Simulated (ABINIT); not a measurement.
The system is SnS2 (Berndtite-2T).

```
Sn S
1.0
     3.63900    0.00000    0.00000
    -1.81950    3.15147    0.00000
     0.00000    0.00000    5.86800
Sn S
1 2
Direct
  0.00000 0.00000 0.00000
  0.66667 0.33333 0.75000
  0.33333 0.66667 0.25000
```

Program: ABINIT 10.8.3 (patched build). Alike in all runs: task single point; potentials or basis JTH PAW PBE v2.0; no spin polarisation; cell as given; k mesh 8 × 8 × 5; cutoff (eV) 707; smearing fermi-dirac 0.05 eV.

**Question.** Order these runs on this cell by their pressure, lowest first.
A. level PBE
B. level BLYP
C. level WC
D. level RPBE
E. level LDA

**Answer.** E (-0.8 GPa), C (1.2 GPa), A (4.1 GPa), D (6.1 GPa), B (8.6 GPa).

Caveats: this functional lacks dispersion, which binds the layers, so the pressure and a relaxed spacing across them are unreliable (some runs); the PAW data sets were made with another functional, which shifts forces and pressure a little (some runs).

Wall times with 3 atoms in the input: LDA single point, 49 s; BLYP single point, 54 s; RPBE single point, 55 s; PBE single point, 56 s; WC single point, 56 s. They ran on one thread of Arm Neoverse V2. This isn't a like-for-like benchmark. The hosts were shared, so the times are rough.
